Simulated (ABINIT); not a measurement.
# CaF2 (Fluorite) (Fm-3m) in ABINIT: further runs

One crystal, CaF2 (Fluorite), is run at these levels: BLYP, LDA, BP86, WC; tasks: band structure.

Everything below comes from runs of ABINIT 10.8.3 (patched build). Logs are shortened: lines on timing, memory, paths and dates and some standing lists are left out, and cuts for length are marked. The log counts tension as positive stress, the text compression.

## (1) The structure

Symmetry: Fm-3m, No. 225, cubic system. The conventional cell has a = 5.462 Å, b = 5.462 Å, c = 5.462 Å, α = 90.00°, β = 90.00°, γ = 90.00°. Ca (site symmetry m-3m) is surrounded by 8 F at 2.37 Å. F (site symmetry -43m) is surrounded by 4 Ca at 2.37 Å.

## (2) Band structure, BLYP

The input, run.abi:

```
# Datasets: ground state, then fixed potential
ndtset 2

# Pseudopotentials
pp_dirpath "./"
pseudos "Ca.GGA_PBE-JTH.xml, F.GGA_PBE-JTH.xml"

# Structure
acell 7.2985328152 7.2985328152 7.2985328152
rprim
     0.0000000000     0.7071067812     0.7071067812
     0.7071067812     0.0000000000     0.7071067812
     0.7071067812     0.7071067812     0.0000000000
ntypat 2
znucl 20 9
natom 3
typat 1 2 2
xred
     0.0000000000     0.0000000000     0.0000000000
     0.7500000000     0.7500000000     0.7500000000
     0.2500000000     0.2500000000     0.2500000000

# Plane-wave basis
ecut 23.0
pawecutdg 45.0

# Exchange and correlation
ixc -106131

# Bands and occupations
occopt 3
tsmear 0.00183747

# SCF cycle
nstep 100

# Output
iomode 3
prtwf 0
prteig 0
prtebands 0
prtden1 1

# Dataset 1
kptopt1 1
ngkpt1 8 8 8
nshiftk1 1
shiftk1 0.0 0.0 0.0
nband1 16
tolvrs1 1.0e-9

# Dataset 2: bands along G-X-W-K-G-L-U-W-L-K
iscf2 -2
getden2 1
nband2 20
nbdbuf2 2
tolwfr2 1.0e-12
kptopt2 -9
ndivsm2 6
prteig2 1
kptbounds2
     0.0000000000     0.0000000000     0.0000000000
     0.5000000000     0.0000000000     0.5000000000
     0.5000000000     0.2500000000     0.7500000000
     0.3750000000     0.3750000000     0.7500000000
     0.0000000000     0.0000000000     0.0000000000
     0.5000000000     0.5000000000     0.5000000000
     0.6250000000     0.2500000000     0.6250000000
     0.5000000000     0.2500000000     0.7500000000
     0.5000000000     0.5000000000     0.5000000000
     0.3750000000     0.3750000000     0.7500000000
```

Potentials or basis: JTH PAW PBE v2.0.

Run with:

```console
> abinit run.abi > log 2>&1
```

run.abo:

```text
.Version 10.8.3 of ABINIT
 DATASET    1 : space group Fm -3 m (#225); Bravais cF (face-center cubic)
================================================================================
 Values of the parameters that define the memory need for DATASET  1.
     intxc =       0    ionmov =       0      iscf =      17    lmnmax =      18
     lnmax =       6     mgfft =      32  mpssoang =       3    mqgrid =    3001
     natom =       3  nloc_mem =       2    nspden =       1   nspinor =       1
    nsppol =       1      nsym =      48    n1xccc =       1    ntypat =       2
    occopt =       3   xclevel =       2
       mpw =        1472          nfft =       32768          nkpt =          29
 PAW method is used; the additional fine FFT grid is defined by:
   mgfftf=        48    nfftf =    110592
================================================================================
================================================================================

 DATASET    2 : space group Fm -3 m (#225); Bravais cF (face-center cubic)
================================================================================
 Values of the parameters that define the memory need for DATASET  2.
     intxc =       0    ionmov =       0      iscf =      -2    lmnmax =      18
     lnmax =       6     mgfft =      32  mpssoang =       3    mqgrid =    3001
     natom =       3  nloc_mem =       2    nspden =       1   nspinor =       1
    nsppol =       1      nsym =      48    n1xccc =       1    ntypat =       2
    occopt =       3   xclevel =       2
       mpw =        1472          nfft =       32768          nkpt =         103
 PAW method is used; the additional fine FFT grid is defined by:
   mgfftf=        48    nfftf =    110592
================================================================================
================================================================================

--------------------------------------------------------------------------------
------------- Echo of variables that govern the present computation ------------
--------------------------------------------------------------------------------
 -outvars: echo values of preprocessed input variables --------
            acell      7.2985328152E+00  7.2985328152E+00  7.2985328152E+00 Bohr
              amu      4.00780000E+01  1.89984032E+01
             ecut      2.30000000E+01 Hartree
           getden1          0
           getden2          1
             iscf1         17
             iscf2         -2
                       outvar_i_n : Printing only first  50 k-points.
              ixc     -106131
           jdtset        1    2
[... 1148 lines left out ...]
    2        1.40289          5.71835778
    3        1.40289          5.71835778

================================================================================

 ----iterations are completed or convergence reached----

 Mean square residual over all n,k,spin=   42.345E-14; max=  99.948E-14
 reduced coordinates (array xred) for    3 atoms
       0.000000000000      0.000000000000      0.000000000000
       0.750000000000      0.750000000000      0.750000000000
       0.250000000000      0.250000000000      0.250000000000

 cartesian coordinates (angstrom) at end:
    1      0.00000000000000     0.00000000000000     0.00000000000000
    2      4.09649999728889     4.09649999728889     4.09649999728889
    3      1.36549999909630     1.36549999909630     1.36549999909630
 length scales=  7.298532815200  7.298532815200  7.298532815200 bohr
              =  3.862217236211  3.862217236211  3.862217236211 angstroms
 Eigenvalues (hartree) for nkpt= 103  k points:
 kpt#   1, nband= 20, wtk=  1.00000, kpt=  0.0000  0.0000  0.0000 (reduced coord)
  -1.29226   -0.70002   -0.67167   -0.59336   -0.59336   -0.59336   -0.04791   -0.04791
  -0.04791    0.01952    0.01952    0.01952    0.30030    0.36611    0.36611    0.44147
   0.44147    0.44147    0.65277    0.65277
 kpt#   2, nband= 20, wtk=  1.00000, kpt=  0.0294  0.0000  0.0294 (reduced coord)
  -1.29224   -0.70015   -0.67177   -0.59339   -0.59339   -0.59314   -0.04782   -0.04782
  -0.04735    0.01854    0.01954    0.01954    0.30145    0.36605    0.36636    0.44107
   0.44132    0.44132    0.65226    0.65305
 kpt#   3, nband= 20, wtk=  1.00000, kpt=  0.0588  0.0000  0.0588 (reduced coord)
  -1.29220   -0.70053   -0.67206   -0.59349   -0.59349   -0.59247   -0.04753   -0.04753
  -0.04568    0.01568    0.01962    0.01962    0.30485    0.36583    0.36710    0.43989
   0.44091    0.44091    0.64948    0.65386
 kpt#   4, nband= 20, wtk=  1.00000, kpt=  0.0882  0.0000  0.0882 (reduced coord)
  -1.29214   -0.70114   -0.67253   -0.59365   -0.59365   -0.59138   -0.04706   -0.04706
  -0.04293    0.01113    0.01972    0.01972    0.31034    0.36541    0.36830    0.43792
   0.44023    0.44023    0.64580    0.65516
 kpt#   5, nband= 20, wtk=  1.00000, kpt=  0.1176  0.0000  0.1176 (reduced coord)
[... 381 lines left out ...]
  -0.02411    0.00076    0.00878    0.01940    0.34543    0.38340    0.39094    0.40722
   0.42941    0.50904    0.55995    0.64004
 kpt# 101, nband= 20, wtk=  1.00000, kpt=  0.4000  0.4000  0.7000 (reduced coord)
  -1.29072   -0.70330   -0.69448   -0.59608   -0.58708   -0.57696   -0.05504   -0.03428
  -0.02441    0.00208    0.01066    0.02212    0.34236    0.38555    0.38975    0.40686
   0.42904    0.52344    0.56674    0.61878
 kpt# 102, nband= 20, wtk=  1.00000, kpt=  0.3875  0.3875  0.7250 (reduced coord)
  -1.29068   -0.70443   -0.69366   -0.59626   -0.58779   -0.57586   -0.05786   -0.03435
  -0.02503    0.00368    0.01195    0.02417    0.33996    0.38757    0.38804    0.40769
   0.42874    0.53763    0.57210    0.60028
 kpt# 103, nband= 20, wtk=  1.00000, kpt=  0.3750  0.3750  0.7500 (reduced coord)
  -1.29066   -0.70573   -0.69238   -0.59641   -0.58887   -0.57469   -0.05994   -0.03417
  -0.02595    0.00550    0.01282    0.02534    0.33818    0.38647    0.38934    0.40921
   0.42855    0.54942    0.56867    0.59400

== END DATASET(S) ==============================================================
================================================================================

 -outvars: echo values of variables after computation  --------
            acell      7.2985328152E+00  7.2985328152E+00  7.2985328152E+00 Bohr
           etotal1    -8.6129108916E+01
            fcart1     5.0951692128E-32 -5.0951692128E-32 -5.0951692128E-32
                       1.5285507639E-31 -1.5285507639E-31  5.0951692128E-32
                      -2.0380676851E-31  2.0380676851E-31  1.0947644253E-47
            rprim      0.0000000000E+00  7.0710678120E-01  7.0710678120E-01
                       7.0710678120E-01  0.0000000000E+00  7.0710678120E-01
                       7.0710678120E-01  7.0710678120E-01  0.0000000000E+00
           strten1    -1.2643554361E-04 -1.2643554361E-04 -1.2643554361E-04
                       0.0000000000E+00  0.0000000000E+00  0.0000000000E+00
           xangst      0.0000000000E+00  0.0000000000E+00  0.0000000000E+00
                       4.0964999973E+00  4.0964999973E+00  4.0964999973E+00
                       1.3654999991E+00  1.3654999991E+00  1.3654999991E+00
             xred      0.0000000000E+00  0.0000000000E+00  0.0000000000E+00
                       7.5000000000E-01  7.5000000000E-01  7.5000000000E-01
                       2.5000000000E-01  2.5000000000E-01  2.5000000000E-01
 Calculation completed.
```

It took 57 s on 1 thread of Arm Neoverse V2, shared host; peak memory 0.15 GiB.

What came out:

```
Free energy                                           : -2343.6924 eV
Pressure                                              : 3.7 GPa
Band gap on the k mesh                                : 7.39 eV, indirect (least direct gap 7.64 eV)
Band gap along the path                               : 7.39 eV, indirect (least direct gap 7.64 eV)
Valence electrons inside the program's atomic spheres : Ca 7.41; F 5.72
```

Levels at the corners of the path, in eV from the valence-band top:
| point | band 8 | band 9 | band 10 | band 11 | band 12 | band 13 | band 14 | band 15 | band 16 | band 17 |
| --- | --- | --- | --- | --- | --- | --- | --- | --- | --- | --- |
| Γ | -2.09 | -2.09 | -0.25 | -0.25 | -0.25 | 7.39 | 9.18 | 9.18 | 11.23 | 11.23 |
| X | -1.64 | -1.64 | -0.36 | -0.36 | 0.00 | 8.16 | 9.54 | 10.08 | 10.87 | 10.87 |
| W | -2.11 | -1.03 | -1.03 | -0.28 | -0.09 | 8.48 | 9.75 | 9.95 | 9.95 | 10.89 |
| K | -1.72 | -1.49 | -0.64 | -0.44 | -0.10 | 8.42 | 9.73 | 9.81 | 10.35 | 10.88 |
| Γ | -2.09 | -2.09 | -0.25 | -0.25 | -0.25 | 7.39 | 9.18 | 9.18 | 11.23 | 11.23 |
| L | -1.50 | -1.28 | -1.23 | -0.83 | -0.83 | 9.39 | 9.39 | 9.77 | 10.85 | 10.96 |
| U | -1.72 | -1.49 | -0.64 | -0.44 | -0.10 | 8.42 | 9.73 | 9.81 | 10.35 | 10.88 |
| W | -2.11 | -1.03 | -1.03 | -0.28 | -0.09 | 8.48 | 9.75 | 9.95 | 9.95 | 10.89 |
| L | -1.50 | -1.28 | -1.23 | -0.83 | -0.83 | 9.39 | 9.39 | 9.77 | 10.85 | 10.96 |
| K | -1.72 | -1.49 | -0.64 | -0.44 | -0.10 | 8.42 | 9.73 | 9.81 | 10.35 | 10.88 |

Caveat: the PAW data sets were made with another functional, which shifts forces and pressure a little.

## (3) Band structure, LDA

Changes to run.abi since step 2:

```diff
@@ -5,6 +5,6 @@
 pp_dirpath "./"
-pseudos "Ca.GGA_PBE-JTH.xml, F.GGA_PBE-JTH.xml"
+pseudos "Ca.upf, F.upf"
 
 # Structure
-acell 7.2985328152 7.2985328152 7.2985328152
+acell 3.8622172388 3.8622172388 3.8622172388 Angstrom
 rprim
@@ -23,7 +23,6 @@
 # Plane-wave basis
-ecut 23.0
-pawecutdg 45.0
+ecut 42.0
 
 # Exchange and correlation
-ixc -106131
+ixc 7
 
@@ -41,2 +40,3 @@
 prtebands 0
+enunit 1
 prtden1 1
@@ -49,3 +49,3 @@
 nband1 16
-tolvrs1 1.0e-9
+tolvrs1 1.0e-10
 
@@ -58,3 +58,3 @@
 kptopt2 -9
-ndivsm2 6
+ndivsm2 5
 prteig2 1
```

Potentials or basis: PseudoDojo NC SR LDA v0.4 stringent.

Run with:

```console
> abinit run.abi > log 2>&1
```

Wall time 2.5 min (1 thread of Arm Neoverse V2, shared host); peak memory 0.16 GiB.

Results (log left out):

- Free energy: -2397.3351 eV
- Pressure: -6.7 GPa
- Band gap on the k mesh: 6.95 eV, indirect (least direct gap 7.21 eV)
- Band gap along the path: 6.95 eV, indirect (least direct gap 7.21 eV)
- Valence electrons inside the program's atomic spheres: Ca 7.56; F 7.04

Levels at the corners of the path, in eV from the valence-band top:
| point | band 10 | band 11 | band 12 | band 13 | band 14 | band 15 |
| --- | --- | --- | --- | --- | --- | --- |
| Γ | -0.26 | -0.26 | -0.26 | 6.95 | 9.07 | 9.07 |
| X | -0.37 | -0.37 | 0.00 | 7.90 | 9.45 | 10.04 |
| W | -1.06 | -0.28 | -0.09 | 8.23 | 9.67 | 9.87 |
| K | -0.66 | -0.45 | -0.10 | 8.16 | 9.64 | 9.74 |
| Γ | -0.26 | -0.26 | -0.26 | 6.95 | 9.07 | 9.07 |
| L | -1.27 | -0.85 | -0.85 | 9.28 | 9.28 | 9.68 |
| U | -0.66 | -0.45 | -0.10 | 8.16 | 9.64 | 9.74 |
| W | -1.06 | -0.28 | -0.09 | 8.23 | 9.67 | 9.87 |
| L | -1.27 | -0.85 | -0.85 | 9.28 | 9.28 | 9.68 |
| K | -0.66 | -0.45 | -0.10 | 8.16 | 9.64 | 9.74 |

Expect the measured gap to be larger: semilocal functionals such as LDA lack the derivative discontinuity.

## (4) Band structure, BP86

Changes to run.abi since step 3:

```diff
@@ -5,6 +5,6 @@
 pp_dirpath "./"
-pseudos "Ca.upf, F.upf"
+pseudos "Ca.GGA_PBE-JTH.xml, F.GGA_PBE-JTH.xml"
 
 # Structure
-acell 3.8622172388 3.8622172388 3.8622172388 Angstrom
+acell 7.2985328152 7.2985328152 7.2985328152
 rprim
@@ -23,6 +23,7 @@
 # Plane-wave basis
-ecut 42.0
+ecut 625.861884 eV
+pawecutdg 45.0
 
 # Exchange and correlation
-ixc 7
+ixc -106132
 
@@ -30,3 +31,3 @@
 occopt 3
-tsmear 0.00183747
+tsmear 0.05 eV
 
@@ -49,3 +50,3 @@
 nband1 16
-tolvrs1 1.0e-10
+tolvrs1 1.0e-9
 
@@ -58,4 +59,5 @@
 kptopt2 -9
-ndivsm2 5
+ndivsm2 6
 prteig2 1
+prtvol2 -3
 kptbounds2
```

Potentials or basis: JTH PAW PBE v2.0.

Run with:

```console
> abinit run.abi > log 2>&1
```

It took 56 s on 1 thread of Arm Neoverse V2, shared host; peak memory 0.15 GiB.

It converged, with:

- Free energy: -2342.7251 eV
- Pressure: 1.3 GPa
- Band gap on the k mesh: 7.27 eV, indirect (least direct gap 7.52 eV)
- Band gap along the path: 7.27 eV, indirect (least direct gap 7.52 eV)
- Valence electrons inside the program's atomic spheres: Ca 7.41; F 5.71

Levels at the corners of the path, in eV from the valence-band top:
```
point  band 10  band 11  band 12  band 13  band 14  band 15
    Γ    -0.26    -0.26    -0.26     7.27     9.18     9.18
    X    -0.36    -0.36     0.00     8.13     9.52    10.10
    W    -1.04    -0.28    -0.09     8.46     9.77     9.93
    K    -0.64    -0.44    -0.10     8.39     9.71     9.83
    Γ    -0.26    -0.26    -0.26     7.27     9.18     9.18
    L    -1.24    -0.84    -0.84     9.40     9.40     9.75
    U    -0.64    -0.44    -0.10     8.39     9.71     9.83
    W    -1.04    -0.28    -0.09     8.46     9.77     9.93
    L    -1.24    -0.84    -0.84     9.40     9.40     9.75
    K    -0.64    -0.44    -0.10     8.39     9.71     9.83
```

Caveat: the PAW data sets were made with another functional, which shifts forces and pressure a little.

## (5) Band structure, WC

Changes to run.abi since step 4:

```diff
@@ -1,5 +1,3 @@
-# Datasets: ground state, then fixed potential
 ndtset 2
 
-# Pseudopotentials
 pp_dirpath "./"
@@ -7,3 +5,2 @@
 
-# Structure
 acell 7.2985328152 7.2985328152 7.2985328152
@@ -22,10 +19,7 @@
 
-# Plane-wave basis
-ecut 625.861884 eV
+ecut 23.0
 pawecutdg 45.0
 
-# Exchange and correlation
-ixc -106132
+ixc 23
 
-# Bands and occupations
 occopt 3
@@ -33,6 +27,4 @@
 
-# SCF cycle
 nstep 100
 
-# Output
 iomode 3
@@ -43,4 +35,6 @@
 prtden1 1
+prtvha1 1
+prtvclmb1 1
+prtpot1 1
 
-# Dataset 1
 kptopt1 1
@@ -52,3 +46,2 @@
 
-# Dataset 2: bands along G-X-W-K-G-L-U-W-L-K
 iscf2 -2
@@ -59,3 +52,3 @@
 kptopt2 -9
-ndivsm2 6
+ndivsm2 8
 prteig2 1
```

Run with:

```console
> abinit run.abi > log 2>&1
```

Wall time 83 s (1 thread of Arm Neoverse V1, shared host); peak memory 0.17 GiB.

The run converged. Its results:

```
Free energy                                           : -2340.5344 eV
Pressure                                              : -2.1 GPa
Band gap on the k mesh                                : 7.20 eV, indirect (least direct gap 7.45 eV)
Band gap along the path                               : 7.20 eV, indirect (least direct gap 7.45 eV)
Valence electrons inside the program's atomic spheres : Ca 7.40; F 5.70
```

Levels at the corners of the path, in eV from the valence-band top:
| point | band 10 | band 11 | band 12 | band 13 | band 14 | band 15 |
| --- | --- | --- | --- | --- | --- | --- |
| Γ | -0.26 | -0.26 | -0.26 | 7.20 | 9.15 | 9.15 |
| X | -0.37 | -0.37 | 0.00 | 8.09 | 9.48 | 10.10 |
| W | -1.05 | -0.28 | -0.09 | 8.42 | 9.75 | 9.90 |
| K | -0.65 | -0.44 | -0.10 | 8.35 | 9.68 | 9.82 |
| Γ | -0.26 | -0.26 | -0.26 | 7.20 | 9.15 | 9.15 |
| L | -1.25 | -0.84 | -0.84 | 9.38 | 9.38 | 9.72 |
| U | -0.65 | -0.44 | -0.10 | 8.35 | 9.68 | 9.82 |
| W | -1.05 | -0.28 | -0.09 | 8.42 | 9.75 | 9.90 |
| L | -1.25 | -0.84 | -0.84 | 9.38 | 9.38 | 9.72 |
| K | -0.65 | -0.44 | -0.10 | 8.35 | 9.68 | 9.82 |

Caveat: the PAW data sets were made with another functional, which shifts forces and pressure a little.

## (6) The runs side by side

```csv
level,potentials or basis,cutoff (eV),fine-grid cutoff,gap on the mesh (eV),pressure (GPa)
BLYP,JTH PAW PBE v2.0,626,1224.51 eV,7.39,3.7
LDA,PseudoDojo NC SR LDA v0.4 stringent,1143,-,6.95,-6.7
BP86,JTH PAW PBE v2.0,626,1224.51 eV,7.27,1.3
WC,JTH PAW PBE v2.0,626,1224.51 eV,7.20,-2.1
```

Alike in all rows: task band structure; no spin polarisation; cell as given; k mesh 8 × 8 × 8; smearing fermi-dirac 0.05 eV.

Caveats: the PAW data sets were made with another functional, which shifts forces and pressure a little (some runs).

Total energies depend on the potentials used, so only differences within one code and one set of settings carry meaning.
